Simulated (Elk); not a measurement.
Where the states of Hg lie

```
Hg
1.0
    -2.06969    2.06969    1.80226
     2.06969   -2.06969    1.80226
     2.06969    2.06969   -1.80226
Hg
1
Direct
  0.00000 0.00000 0.00000
```

Structure from Materials Project entry mp-569289 (possibly hypothetical), not relaxed further.

No spin–orbit coupling, which matters for the heavy atoms here.

Computed with Elk 11.2.3 with local patches, DFT, PBE, all-electron APW+lo, Dirac cores, scalar-relativistic bands.

Settings: a Γ-centred 12×12×12 k mesh, Fermi–Dirac smearing of 0.0272 eV, R·Kmax = 8 on the mean sphere radius, lmax = 10, no spin polarisation; no run of a second program bears this one out, and levels, gaps and moments can depend on Elk's basis and start.

States per eV and cell, averaged over 0.4 eV, from -7.1 to 5.9 eV, with energies (bin centres) from the Fermi level; empty bins are left out. The partial columns, the largest 4 alone, are parts inside the muffin-tin spheres by angular momentum, or the part between the spheres (interstitial), summed over atoms of an element.

```tsv
E (eV)	total	Hg d	interstitial	Hg s	Hg p
-7.0	0.68	0.54	0.09	0.05	0.00
-6.6	5.96	5.19	0.57	0.19	0.02
-6.2	8.40	7.68	0.57	0.13	0.03
-5.8	8.66	8.18	0.37	0.08	0.02
-5.4	2.75	2.55	0.12	0.07	0.01
-5.0	0.23	0.07	0.07	0.08	0.01
-4.7	0.25	0.06	0.08	0.10	0.01
-4.3	0.27	0.05	0.09	0.11	0.02
-3.9	0.30	0.05	0.10	0.13	0.02
-3.5	0.32	0.05	0.11	0.14	0.02
-3.1	0.36	0.05	0.12	0.17	0.03
-2.7	0.42	0.05	0.14	0.21	0.03
-2.3	0.50	0.06	0.16	0.26	0.03
-2.0	0.58	0.06	0.17	0.32	0.03
-1.6	0.64	0.05	0.18	0.38	0.03
-1.2	0.43	0.03	0.11	0.27	0.02
-0.8	0.17	0.01	0.05	0.11	0.01
-0.4	0.10	0.00	0.03	0.06	0.01
0.0	0.10	0.00	0.04	0.04	0.02
0.4	0.16	0.01	0.08	0.03	0.05
0.7	0.25	0.01	0.13	0.02	0.08
1.1	0.37	0.02	0.20	0.03	0.13
1.5	0.57	0.03	0.30	0.05	0.20
1.9	0.65	0.03	0.33	0.06	0.22
2.3	0.53	0.02	0.26	0.06	0.18
2.7	0.45	0.02	0.22	0.06	0.15
3.1	0.44	0.02	0.21	0.05	0.15
3.4	0.49	0.03	0.24	0.05	0.17
3.8	0.54	0.03	0.26	0.05	0.19
4.2	0.53	0.03	0.26	0.05	0.19
4.6	0.53	0.03	0.25	0.04	0.19
5.0	0.55	0.04	0.26	0.04	0.20
5.4	0.57	0.04	0.27	0.04	0.21
5.8	0.59	0.04	0.28	0.03	0.23
```

Q: Which of the resolved shells contributes most within 0.3 eV of the Fermi level?

A: Hg s, with 31 % of all states there; Hg p follows with 22 %.

Q: Where is the centre of the filled Hg d states between -15 eV and the top of the filled states?

A: -6.02 eV from the Fermi level.

Run time: the Elk run behind this took 71 s of wall time on one thread (processor not recorded). The command was `OMP_NUM_THREADS=1 elk`.
